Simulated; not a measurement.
A plane-wave DFT run (scalar-relativistic PAW potentials unless the input names others): input and command.

```yaml
crystal:
  lattice:
    - [-2.1447688655, 2.1447688655, 4.016467805]
    - [2.1447688655, -2.1447688655, 4.016467805]
    - [2.1447688655, 2.1447688655, -4.016467805]
  atoms:
    - { symbol: Mo, position: [0.2619938177, 0.2619938177, 0.0] }
    - { symbol: Mo, position: [0.0119938177, 0.5119938177, 0.5] }
    - { symbol: Mo, position: [0.4880061823, 0.9880061823, 0.5] }
    - { symbol: Mo, position: [0.7380061823, 0.7380061823, 0.0] }
    - { symbol: "N", position: [0.0, 0.0, 0.0] }
    - { symbol: "N", position: [0.75, 0.25, 0.5] }
basis:
  ecutwfc: 500
kpoints:
  mp_grid: { grid: [12, 12, 12] }
hamiltonian:
  xc: r2scan
scf:
  occupations: { method: gaussian, width: 0.1 }
  max_iter: [1, 2]
output:
  forces: true
  eigenvalues: true
  stress: true
```

```bash
dft run input.yaml --threads 1 --pin off --max-ram 2560MiB --backend cpu --events-out ev --progress --plain --runs-dir out
```

Q: What will the program do with this input?

A: The program refuses it, because of a value of the wrong type (scf.max_iter: not typed → [1, 2]). Without that key it is accepted.

Abridged log:
```
Error: YAML parse error: error: line 21 column 13: expected string scalar
  --> <input>:21:13
   |
19 | scf:
20 |   occupations: { method: gaussian, width: 0.1 }
21 |   max_iter: [1, 2]
   |             ^ expected string scalar
22 | output:
23 |   forces: true
   |
```